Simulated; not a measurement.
# Ti3Si (Fm-3m): equation of state

How stiff is Ti3Si in PBE, and what volume does it want? The cell is scaled to several volumes.

Everything below comes from runs of the program. Logs are shortened: lines on timing, memory, paths and dates and some standing lists are left out, and cuts for length are marked.

### Step 1. Starting point

It takes space group Fm-3m (No. 225, cubic). The conventional cell has a = 6.289 Å, b = 6.289 Å, c = 6.289 Å, α = 90.00°, β = 90.00°, γ = 90.00°. Ti (site symmetry m-3m) has 8 Ti at 2.72 Å as nearest neighbours. Ti (site symmetry -43m) is surrounded by 4 Ti at 2.72 Å and 4 Si at 2.72 Å. Around Si (site symmetry m-3m) lie 8 Ti at 2.72 Å.

The cell comes from a database or a generator and needn't be the stable form of this composition.

### Step 2. Single point, PBE, 14.61 Å³/atom (volume scaled by 0.94)

input.yaml reads:

```yaml
crystal:
  lattice:
    - [0.0, 3.0801674585, 3.0801674585]
    - [3.0801674585, 0.0, 3.0801674585]
    - [3.0801674585, 3.0801674585, 0.0]
  atoms:
    - { symbol: Ti, position: [0.0, 0.0, 0.0] }
    - { symbol: Ti, position: [0.25, 0.25, 0.25] }
    - { symbol: Ti, position: [0.75, 0.75, 0.75] }
    - { symbol: Si, position: [0.5, 0.5, 0.5] }
hamiltonian:
  xc: pbe
  pseudopotentials: { kind: paw }
kpoints:
  mp_grid: { grid: [7, 7, 7] }
scf:
  occupations: { method: fermi_dirac, width: 0.05 }
output:
  forces: true
  stress: true
  eigenvalues: true
  write_density: true
  write_potential: true
  elf: true
  volumetric_format: npy
```

Potentials or basis: built-in PAW.

Command:

```
$ dft run input.yaml --threads 2 --pin off --max-ram 5120MiB --backend cpu --events-out ev --progress --plain --runs-dir out
```

Standard output:

```text
Warning: RAYON_NUM_THREADS=2 ignored (pool sized by the plan → 2); use --threads N
Engine: dft, aarch64-unknown-linux-gnu
Pseudopotentials: kind: paw
Pseudopotential: Ti, paw, valence charge 12, recommended cutoff 420 eV (normal), Ti.paw
Pseudopotential: Si, paw, valence charge 4, recommended cutoff 420 eV (normal), Si.paw
Functional definition: PBE
  parameter kappa = 0.804
  parameter beta = 0.06672455060314922
  exchange = pbe_x(kappa = kappa, mu = beta*pi^2/3)
  correlation = pbe_c(beta = beta)
Crystal: 4 atoms, lattice volume = 58.446 Å³
Basis set: ecut = 420 eV, 1139 PW (Γ), exchange–correlation on 60×60×60 points (8 copies of the dense FFT grid, shifted against one another)
Bands: 24, of which v1, the nominal top of the filled ones, is band 20 counted from 1 (19 counted from 0)
Symmetry: 48 space group operations
Space group: Fm-3m (ITA 225), of the structure as read, at distance tolerance 3.9e-5 Å
k-points: 20 of 343
Non-local potential: Ti, projectors of the file, l = 0: 3, l = 1: 2, l = 2: 3, l = 3: 1
Non-local potential: Si, projectors of the file, l = 0: 2, l = 1: 2, l = 2: 2
PAW form: soft (Blöchl's): semilocal exchange-correlation on the pseudo side does not see the compensation charge
PAW one-centre angular grid: Ti, 590 points (default); XC on 64 Gauss nodes
PAW one-centre angular grid: Si, 110 points (default); XC on 64 Gauss nodes
Initial density: superposition of atomic densities (neutral atoms: chi_scale 0, normalization atom), corrected by the library's trained network
Initial wavefunctions: pseudopotential atomic-orbital guess
Functional: x = pbe(κ = 0.804, μ = 0.2195149727645171), c = pbe(β = 0.06672455060314922)
SCF iter   1: F=—  HF=-8135.961438 eV  |F-HF|=—  |Δ(HF+E_count)|=         —  Δρ=7.54e-3  dr2=5.44e-2  ethr=1.77e-3  ⟨swp⟩=4.3  Hψ=2074  notcnv=0
preconditioner: auto → Kerker (q_TF=auto, 2.561 Å⁻¹)  [metal: Δε(μ)=0.021 eV  Ē_g=3.681 eV  σ=0.050 eV  W_gap=0.11  n_scr=14 (ndim 8)  ℏωp=19.4 eV  f_vac=0.000  D(μ)=8.35/eV (n_scr^D=136)]
SCF iter   2: F=—  HF=-8135.957266 eV  |F-HF|=—  |Δ(HF+E_count)|=   4.17e-3  Δρ=2.43e-3  dr2=4.64e-3  ethr=1.36e-4  ⟨swp⟩=1.2  Hψ=648  notcnv=0
SCF iter   3: F=—  HF=-8135.957013 eV  |F-HF|=—  |Δ(HF+E_count)|=   2.53e-4  Δρ=6.94e-4  dr2=1.73e-4  ethr=1.16e-5  ⟨swp⟩=2.0  Hψ=588  notcnv=0
SCF iter   4: F=—  HF=-8135.957036 eV  |F-HF|=—  |Δ(HF+E_count)|=   2.31e-5  Δρ=1.37e-4  dr2=1.05e-5  ethr=4.34e-7  ⟨swp⟩=2.0  Hψ=647  notcnv=0
SCF iter   5: F=—  HF=-8135.957017 eV  |F-HF|=—  |Δ(HF+E_count)|=   1.89e-5  Δρ=2.72e-5  dr2=4.69e-7  ethr=2.63e-8  ⟨swp⟩=2.0  Hψ=587  notcnv=0
SCF iter   6: F=-8135.957017 eV  HF=-8135.957017 eV  |F-HF|=2.66e-8  |Δ(HF+E_count)|=   2.26e-9  Δρ=7.28e-6  dr2=2.90e-8  ethr=2.50e-10  ⟨swp⟩=8.0  Hψ=2869  notcnv=0
SCF 1 converged in 6 iterations: F = -8135.957017 eV  dr2 = 2.90e-8
SCF converged after 6 iterations
Free energy (F): -8135.957017 eV
Harris-Foulkes:  -8135.957017 eV  (|F-HF|=2.66e-8)
Internal energy: -8135.890277 eV  (E = F + TS)
E sigma→0 (E₀):  -8135.923647 eV
Entropy (-TS):   -0.066740 eV (-16.685 meV/atom)
Fermi energy:    14.626764 eV
--- Per-component energies (eV) ---
  E_band       = -380.176323
  E_kinetic    = 871.587683
  E_local      = -2513.584830  (includes V_loc(G=0)·N_el)
  E_nonlocal   = 52.123481
  E_hartree    = 1074.298006
  E_xc         = -352.282621
  E_vxc        = -419.034962  (∫ρ·V_xc dr)
  E_paw        = -3658.543170  (= ΣΔE_a)
  E_vpaw       = -519.855555  (= ΣTr[D̂ρ^β])
  E_aug_tail   = 0.000362  (compensation charges beyond the density's cutoff)
  E_ewald      = -3609.489189
  E_smearing   = -0.066740  (= −TS)
  E_closure    = 0.000000  (closes the sum)
  Σ components = -8135.957017   (vs F -8135.957017, Δ=0.00e0)
--- Forces (eV/Å), atoms counted from 1 ---
  atom   1  Ti    -0.00000000     0.00000000     0.00000000
  atom   2  Ti     0.00000000    -0.00000000    -0.00000000
  atom   3  Ti    -0.00000000    -0.00000000     0.00000000
  atom   4  Si    -0.00000000     0.00000000    -0.00000000
  max |Σ_I F_I| component: 3.70e-17 eV/Å
--- Stress (GPa, compression-positive) ---
        8.741734       0.000000      -0.000000
       -0.000000       8.741734      -0.000000
        0.000000      -0.000000       8.741734
  P = ⅓ Tr σ = 8.7417 GPa (87.417 kbar)
--- Band table (eV; the first three rows and the last of 20) ---
  k-point 0: bands = ["-41.7408", "-41.6223", "-41.2283", "-18.0722", "-18.0722", "-18.0722", "-18.0656", "-18.0656", "-18.0656", "-17.4673", "-17.4673", "-17.4673", "5.0076", "11.7511", "11.7511", "11.7511", "12.4281", "12.4281", "14.6228", "14.6228", "14.6228", "17.0763", "17.0763", "17.0763"]
  k-point 1: bands = ["-41.7312", "-41.6256", "-41.2349", "-18.1498", "-18.1186", "-18.1186", "-18.0266", "-18.0266", "-17.9746", "-17.4846", "-17.4601", "-17.4601", "5.2294", "11.3886", "11.6224", "11.6224", "12.8039", "12.8039", "14.4144", "14.5565", "14.5565", "16.6390", "16.7653", "16.7653"]
  k-point 2: bands = ["-41.7066", "-41.6349", "-41.2506", "-18.1766", "-18.1619", "-18.1619", "-17.9999", "-17.9999", "-17.9375", "-17.5036", "-17.4439", "-17.4439", "5.8077", "10.5985", "11.5438", "11.5438", "13.5013", "13.5013", "13.9857", "14.4423", "14.4423", "16.1594", "16.1594", "16.1933"]
  k-point 19: bands = ["-41.6568", "-41.6552", "-41.2810", "-18.3344", "-18.2059", "-18.1031", "-18.0961", "-17.8804", "-17.8610", "-17.4926", "-17.4583", "-17.4071", "6.7529", "10.5916", "10.7635", "11.9419", "12.8721", "14.0549", "14.0648", "14.6524", "15.1178", "15.2398", "15.4253", "16.1352"]
```

Wall time 1.8 s (2 threads of Arm Neoverse V1, shared host); peak memory 0.33 GiB.

Results:

- Free energy: -8135.9570 eV
- Pressure: 8.7 GPa
- Band gap on the k mesh: none (metal or under the smearing width)

### Step 3. Single point, PBE, 14.92 Å³/atom (volume scaled by 0.96)

input.yaml, as its differences from that of step 2:

```diff
@@ -2,5 +2,5 @@
   lattice:
-    - [0.0, 3.0801674585, 3.0801674585]
-    - [3.0801674585, 0.0, 3.0801674585]
-    - [3.0801674585, 3.0801674585, 0.0]
+    - [0.0, 3.1018594933, 3.1018594933]
+    - [3.1018594933, 0.0, 3.1018594933]
+    - [3.1018594933, 3.1018594933, 0.0]
   atoms:
@@ -21,5 +21 @@
   eigenvalues: true
-  write_density: true
-  write_potential: true
-  elf: true
-  volumetric_format: npy
```

Potentials or basis: built-in PAW.

Command:

```
$ dft run input.yaml --threads 2 --pin off --max-ram 5120MiB --backend cpu --events-out ev --progress --plain --runs-dir out
```

It took 1 s on 2 threads of Arm Neoverse V1, shared host; peak memory 0.33 GiB.

Results (log left out):

```
Free energy            : -8136.0117 eV
Pressure               : 5.4 GPa
Band gap on the k mesh : none (metal or under the smearing width)
```

### Step 4. Single point, PBE, 15.23 Å³/atom (volume scaled by 0.98)

input.yaml, as its differences from that of step 3:

```diff
@@ -2,5 +2,5 @@
   lattice:
-    - [0.0, 3.1018594933, 3.1018594933]
-    - [3.1018594933, 0.0, 3.1018594933]
-    - [3.1018594933, 3.1018594933, 0.0]
+    - [0.0, 3.1232523037, 3.1232523037]
+    - [3.1232523037, 0.0, 3.1232523037]
+    - [3.1232523037, 3.1232523037, 0.0]
   atoms:
@@ -21 +21,5 @@
   eigenvalues: true
+  write_density: true
+  write_potential: true
+  elf: true
+  volumetric_format: npy
```

Command:

```
$ dft run input.yaml --threads 2 --pin off --max-ram 5120MiB --backend cpu --events-out ev --progress --plain --runs-dir out
```

It took 1.4 s on 2 threads of Arm Neoverse V1, shared host; peak memory 0.34 GiB.

Results (log left out):

```
Free energy            : -8136.0416 eV
Pressure               : 2.4 GPa
Band gap on the k mesh : none (metal or under the smearing width)
```

### Step 5. Single point, PBE, 15.54 Å³/atom

input.yaml, as its differences from that of step 4:

```diff
@@ -2,5 +2,5 @@
   lattice:
-    - [0.0, 3.1232523037, 3.1232523037]
-    - [3.1232523037, 0.0, 3.1232523037]
-    - [3.1232523037, 3.1232523037, 0.0]
+    - [0.0, 3.144356, 3.144356]
+    - [3.144356, 0.0, 3.144356]
+    - [3.144356, 3.144356, 0.0]
   atoms:
@@ -21,5 +21 @@
   eigenvalues: true
-  write_density: true
-  write_potential: true
-  elf: true
-  volumetric_format: npy
```

Command:

```
$ dft run input.yaml --threads 2 --pin off --max-ram 5120MiB --backend cpu --events-out ev --progress --plain --runs-dir out
```

It took 1.2 s on 2 threads of Arm Neoverse V1, shared host; peak memory 0.33 GiB.

The run converged. Its results:

| Item | Value |
| --- | --- |
| Free energy | -8136.0490 eV |
| Pressure | -0.4 GPa |
| Band gap on the k mesh | none (metal or under the smearing width) |

### Step 6. Single point, PBE, 15.85 Å³/atom (volume scaled by 1.02)

input.yaml, as its differences from that of step 5:

```diff
@@ -2,5 +2,5 @@
   lattice:
-    - [0.0, 3.144356, 3.144356]
-    - [3.144356, 0.0, 3.144356]
-    - [3.144356, 3.144356, 0.0]
+    - [0.0, 3.1651801565, 3.1651801565]
+    - [3.1651801565, 0.0, 3.1651801565]
+    - [3.1651801565, 3.1651801565, 0.0]
   atoms:
```

Potentials or basis: built-in PAW.

Command:

```
$ dft run input.yaml --threads 2 --pin off --max-ram 5120MiB --backend cpu --events-out ev --progress --plain --runs-dir out
```

Run time: 1.1 s. Hardware: 2 threads of Arm Neoverse V1, shared host; peak memory 0.34 GiB.

Results (log left out):

```
Free energy            : -8136.0362 eV
Pressure               : -2.9 GPa
Band gap on the k mesh : none (metal or under the smearing width)
```

### Step 7. Single point, PBE, 16.17 Å³/atom (volume scaled by 1.04)

input.yaml, as its differences from that of step 6:

```diff
@@ -2,5 +2,5 @@
   lattice:
-    - [0.0, 3.1651801565, 3.1651801565]
-    - [3.1651801565, 0.0, 3.1651801565]
-    - [3.1651801565, 3.1651801565, 0.0]
+    - [0.0, 3.1857338504, 3.1857338504]
+    - [3.1857338504, 0.0, 3.1857338504]
+    - [3.1857338504, 3.1857338504, 0.0]
   atoms:
```

Command:

```
$ dft run input.yaml --threads 2 --pin off --max-ram 5120MiB --backend cpu --events-out ev --progress --plain --runs-dir out
```

Wall time 1.1 s (2 threads of Arm Neoverse V1, shared host); peak memory 0.34 GiB.

The run converged. Its results:

```
Free energy            : -8136.0049 eV
Pressure               : -5.1 GPa
Band gap on the k mesh : none (metal or under the smearing width)
```

### Step 8. Single point, PBE, 16.48 Å³/atom (volume scaled by 1.06)

input.yaml, as its differences from that of step 7:

```diff
@@ -2,5 +2,5 @@
   lattice:
-    - [0.0, 3.1857338504, 3.1857338504]
-    - [3.1857338504, 0.0, 3.1857338504]
-    - [3.1857338504, 3.1857338504, 0.0]
+    - [0.0, 3.2060256959, 3.2060256959]
+    - [3.2060256959, 0.0, 3.2060256959]
+    - [3.2060256959, 3.2060256959, 0.0]
   atoms:
```

Potentials or basis: built-in PAW.

Command:

```
$ dft run input.yaml --threads 2 --pin off --max-ram 5120MiB --backend cpu --events-out ev --progress --plain --runs-dir out
```

Standard output:

```text
Warning: RAYON_NUM_THREADS=2 ignored (pool sized by the plan → 2); use --threads N
Engine: dft, aarch64-unknown-linux-gnu
Pseudopotentials: kind: paw
Pseudopotential: Ti, paw, valence charge 12, recommended cutoff 420 eV (normal), Ti.paw
Pseudopotential: Si, paw, valence charge 4, recommended cutoff 420 eV (normal), Si.paw
Functional definition: PBE
  parameter kappa = 0.804
  parameter beta = 0.06672455060314922
  exchange = pbe_x(kappa = kappa, mu = beta*pi^2/3)
  correlation = pbe_c(beta = beta)
Crystal: 4 atoms, lattice volume = 65.907 Å³
[... 41 lines left out ...]
  E_smearing   = -0.071928  (= −TS)
  E_closure    = -0.000000  (closes the sum)
  Σ components = -8135.956930   (vs F -8135.956930, Δ=0.00e0)
--- Forces (eV/Å), atoms counted from 1 ---
  atom   1  Ti    -0.00000000     0.00000000     0.00000000
  atom   2  Ti    -0.00000000     0.00000000     0.00000000
  atom   3  Ti     0.00000000     0.00000000     0.00000000
  atom   4  Si    -0.00000000    -0.00000000     0.00000000
  max |Σ_I F_I| component: 4.63e-17 eV/Å
--- Stress (GPa, compression-positive) ---
       -7.180394       0.000000       0.000000
       -0.000000      -7.180394       0.000000
        0.000000      -0.000000      -7.180394
  P = ⅓ Tr σ = -7.1804 GPa (-71.804 kbar)
--- Band table (eV; the first three rows and the last of 20) ---
  k-point 0: bands = ["-43.8702", "-43.8105", "-43.3983", "-20.1740", "-20.1740", "-20.1740", "-20.1469", "-20.1469", "-20.1469", "-19.6491", "-19.6491", "-19.6491", "3.5543", "10.1641", "10.1641", "10.1641", "10.9440", "10.9440", "12.7137", "12.7137", "12.7137", "14.3952", "14.9015", "14.9015"]
  k-point 1: bands = ["-43.8655", "-43.8124", "-43.4012", "-20.2108", "-20.1906", "-20.1906", "-20.1353", "-20.1353", "-20.1042", "-19.6574", "-19.6443", "-19.6443", "3.7484", "9.7482", "10.0794", "10.0794", "11.2301", "11.2301", "12.5211", "12.6610", "12.6610", "14.4958", "14.6315", "14.6315"]
  k-point 2: bands = ["-43.8536", "-43.8178", "-43.4079", "-20.2247", "-20.2132", "-20.2132", "-20.1237", "-20.1237", "-20.0857", "-19.6673", "-19.6337", "-19.6337", "4.2576", "8.8935", "10.0128", "10.0128", "11.7997", "11.7997", "12.1612", "12.5751", "12.5751", "14.0680", "14.1179", "14.1179"]
  k-point 19: bands = ["-43.8305", "-43.8293", "-43.4198", "-20.3243", "-20.2411", "-20.1879", "-20.1729", "-20.0491", "-20.0372", "-19.6649", "-19.6417", "-19.6071", "5.1373", "8.9124", "9.0575", "10.1658", "11.1537", "12.2605", "12.2801", "12.8116", "13.2218", "13.2647", "13.4220", "14.1089"]
```

Run time: 1.1 s. Hardware: 2 threads of Arm Neoverse V1, shared host; peak memory 0.34 GiB.

Results:

* Free energy: -8135.9569 eV
* Pressure: -7.2 GPa
* Band gap on the k mesh: none (metal or under the smearing width)

### Step 9. Equation of state, PBE

Potentials or basis: built-in PAW.

This step only gathers the single runs of the series.

Results:

```yaml
Equilibrium_volume: 15.50 Å³/atom
Bulk_modulus: 132 GPa
Pressure_derivative_of_the_bulk_modulus: 3.9
```

Energy against volume, from the lowest point:
```tsv
volume (Å³/atom)	energy (meV/atom)
14.611	23.00
14.922	9.34
15.233	1.87
15.544	0.00
15.855	3.22
16.166	11.04
16.477	23.02
```
